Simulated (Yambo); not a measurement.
# BeSe (F-43m) in Yambo: notebook, part 2 of 2

Yambo 5.3.0. Earlier steps stand in the parts before.

## Step 3: Hartree-Fock levels, PBE

File hf1.in:

```
rim_cut
HF_and_locXC
RandQpts= 1000000
RandGvec= 50 RL
EXXRLvcs= 88 Ry
VXCRLvcs= 88 Ry
% QPkrange
 1 | 8 | 8 | 14 |
%
```

File scf.in:

```
&CONTROL
  calculation = 'scf'
  prefix = 'pwscf'
  outdir = './tmp'
  pseudo_dir = './pseudo'
/
&SYSTEM
  ibrav = 0
  nat = 2
  ntyp = 2
  ecutwfc = 88
  nbnd = 16
  occupations = 'smearing'
  smearing = 'fd'
  degauss = 0.00367493
  force_symmorphic = .true.
/
&ELECTRONS
  conv_thr = 4d-10
  electron_maxstep = 120
  mixing_beta = 0.5
/
ATOMIC_SPECIES
Se    78.9710 Se.upf
Be     9.0122 Be.upf
CELL_PARAMETERS angstrom
   0.0000000000    2.5350000000    2.5350000000
   2.5350000000    0.0000000000    2.5350000000
   2.5350000000    2.5350000000    0.0000000000
ATOMIC_POSITIONS crystal
Se     0.7500000000    0.7500000000    0.7500000000
Be     0.0000000000    0.0000000000    0.0000000000
K_POINTS automatic
10 10 10 0 0 0
```

File nscf.in:

```
&CONTROL
  calculation = 'nscf'
  prefix = 'pwscf'
  outdir = './tmp'
  pseudo_dir = './pseudo'
/
&SYSTEM
  ibrav = 0
  nat = 2
  ntyp = 2
  ecutwfc = 88
  nbnd = 160
  occupations = 'fixed'
  force_symmorphic = .true.
/
&ELECTRONS
  conv_thr = 1d-08
  diago_full_acc = .true.
  diago_thr_init = 1d-06
/
ATOMIC_SPECIES
Se    78.9710 Se.upf
Be     9.0122 Be.upf
CELL_PARAMETERS angstrom
   0.0000000000    2.5350000000    2.5350000000
   2.5350000000    0.0000000000    2.5350000000
   2.5350000000    2.5350000000    0.0000000000
ATOMIC_POSITIONS crystal
Se     0.7500000000    0.7500000000    0.7500000000
Be     0.0000000000    0.0000000000    0.0000000000
K_POINTS automatic
4 4 4 0 0 0
```

Potentials or basis: PseudoDojo 0.4.1 SR PBE standard.

On the command line:

```sh
$ OMP_NUM_THREADS=1 pw.x -in scf.in > scf.out
$ OMP_NUM_THREADS=1 pw.x -in nscf.in > nscf.out
$ cd tmp/pwscf.save; p2y; mv SAVE ../..; cd ../..
$ OMP_NUM_THREADS=1 yambo
$ mkdir -p hf1; ln -s $PWD/g0w00/ndb.RIM hf1/
$ OMP_NUM_THREADS=1 yambo -F hf1.in -J hf1 -C hf1_out
```

Yambo's report:

```text
[... sections 02.01 to 02.04 as in the set-up run ...]

  [02.05] Energies & Occupations
  ==============================

  [X] === General ===
  [X] Electronic Temperature                        :  0.000000  0.000000 [eV K]
  [X] Bosonic    Temperature                        :  0.000000  0.000000 [eV K]
  [X] Finite Temperature mode                       : no
  [X] El. density                                   :  0.61386E+24 [cm-3]
  [X] Fermi Level                                   :  8.132819 [eV]

  [X] === Gaps and Widths ===
  [X] Conduction Band Min                           :  2.536574 [eV]
  [X] Valence Band Max                              :  0.000000 [eV]
  [X] Filled Bands                                  :  10
  [X] Empty Bands                                   :   11  160
  [X] Direct Gap                                    :  4.697373 [eV]
  [X] Direct Gap localized at k                     :  1
  [X] Indirect Gap                                  :  2.536574 [eV]
[... 131 lines left out ...]
  Corrections @ K [8] :  [eV]
 <8|nlXC|8> = -17.42250  0.30729E-17 <8|lXC|8> = -12.33381  0.47204E-16
 <9|nlXC|9> = -16.58247  0.91103E-17 <9|lXC|9> = -11.99051 -0.14161E-15
 <10|nlXC|10> = -16.08232 -0.41489E-17 <10|lXC|10> = -11.91729  0.69279E-16
 <11|nlXC|11> = -6.684667 -0.19028E-17 <11|lXC|11> = -11.00240 -0.47207E-16
 <12|nlXC|12> = -5.360996 -0.61600E-18 <12|lXC|12> = -10.91807  0.11732E-16
 <13|nlXC|13> = -4.759680  0.25119E-17 <13|lXC|13> = -10.20241 -0.92132E-20
 <14|nlXC|14> = -7.202633  0.17893E-18 <14|lXC|14> = -12.45671 -0.25676E-20

  [05.01] Hartree-Fock occupations report
  =======================================

  [Hartree-Fock] === General ===
  [Hartree-Fock] Electronic Temperature             :  0.000000  0.000000 [eV K]
  [Hartree-Fock] Bosonic    Temperature             :  0.000000  0.000000 [eV K]
  [Hartree-Fock] Finite Temperature mode            : no
  [Hartree-Fock] El. density                        :  0.61386E+24 [cm-3]
  [Hartree-Fock] Fermi Level                        :  8.132819 [eV]

  [Hartree-Fock] === Gaps and Widths ===
  [Hartree-Fock] Conduction Band Min                :  6.801663 [eV]
  [Hartree-Fock] Valence Band Max                   : -3.775916 [eV]
  [Hartree-Fock] Filled Bands                       :  10
  [Hartree-Fock] Empty Bands                        :   11  160
  [Hartree-Fock] Direct Gap                         :  13.21039 [eV]
  [Hartree-Fock] Direct Gap localized at k          :  1
  [Hartree-Fock] Indirect Gap                       :  10.57758 [eV]
  [Hartree-Fock] Indirect Gap between kpts          :   1   7
  [Hartree-Fock] Last valence band width            :  3.890244 [eV]
  [Hartree-Fock] 1st conduction band width          :  3.711923 [eV]
```

o-hf1.hf:

```text
#    K-point            Band               Eo [eV]            Ehf [eV]           Vxc [eV]           Vnlxc [eV]
#
        1                   8                -0.16060E-10       -3.775901          -14.23504          -18.01094
        1                   9                -0.10199E-10       -3.775936          -14.23504          -18.01098
        1                  10                 0.000000          -3.775916          -14.23504          -18.01096
        1                  11                 4.697373           9.434479          -12.59241          -7.855305
        1                  12                 5.024535           9.815511          -10.66833          -5.877355
        1                  13                 5.024535           9.815485          -10.66833          -5.877382
[... 48 lines left out ...]
         8                 13                 7.402247           12.84498          -10.20241          -4.759680
         8                 14                 8.297030           13.55111          -12.45671          -7.202633
#
```

Run time: 72 s. Hardware: 1 thread of Arm Neoverse V2, shared host; peak memory 0.26 GiB.

Results:

```yaml
Band_gap_on_the_k_mesh_mean-field_level: 2.54 eV, indirect (least direct gap 4.70 eV)
Quasiparticle_gap: 10.58 eV
Least_direct_quasiparticle_gap: 13.21 eV
Quasiparticle_gap_at_Γ: 13.21 eV
Band_gap_of_the_same_states_before_the_correction: 2.54 eV
```

Quasiparticle terms (eV):
```csv
k point,band,Kohn-Sham level,Vxc,Σx,Σc,Z,result
"(0.000, 0.000, 0.000)",8,0.00,-14.24,-18.01,-,-,-3.78
"(0.000, 0.000, 0.000)",9,0.00,-14.24,-18.01,-,-,-3.78
"(0.000, 0.000, 0.000)",10,0.00,-14.24,-18.01,-,-,-3.78
"(0.000, 0.000, 0.000)",11,4.70,-12.59,-7.86,-,-,9.43
"(0.000, 0.000, 0.000)",12,5.02,-10.67,-5.88,-,-,9.82
"(0.000, 0.000, 0.000)",13,5.02,-10.67,-5.88,-,-,9.82
"(0.000, 0.000, 0.000)",14,5.02,-10.67,-5.88,-,-,9.82
"(0.000, 0.000, 0.250)",8,-3.55,-12.58,-17.00,-,-,-7.97
"(0.000, 0.000, 0.250)",9,-0.67,-13.76,-17.57,-,-,-4.48
"(0.000, 0.000, 0.250)",10,-0.67,-13.76,-17.57,-,-,-4.48
"(0.000, 0.000, 0.250)",11,4.64,-11.47,-6.74,-,-,9.37
"(0.000, 0.000, 0.250)",12,5.96,-10.93,-6.02,-,-,10.87
"(0.000, 0.000, 0.250)",13,5.96,-10.93,-6.02,-,-,10.87
"(0.000, 0.000, 0.250)",14,8.65,-12.55,-7.42,-,-,13.78
"(0.000, 0.000, -0.500)",8,-5.98,-11.50,-16.91,-,-,-11.39
"(0.000, 0.000, -0.500)",9,-1.14,-13.55,-17.54,-,-,-5.12
"(0.000, 0.000, -0.500)",10,-1.14,-13.55,-17.54,-,-,-5.12
"(0.000, 0.000, -0.500)",11,4.51,-11.61,-6.92,-,-,9.19
"(0.000, 0.000, -0.500)",12,6.00,-10.53,-5.62,-,-,10.91
"(0.000, 0.000, -0.500)",13,6.00,-10.53,-5.62,-,-,10.91
```

Caveat: the k mesh is coarse (spacing up to 0.54 Å⁻¹), so the values aren't converged; the potentials hold a filled d shell without the s and p states of that shell, which can shift GW gaps by tenths of an eV, either way. A k mesh can miss the band edges.
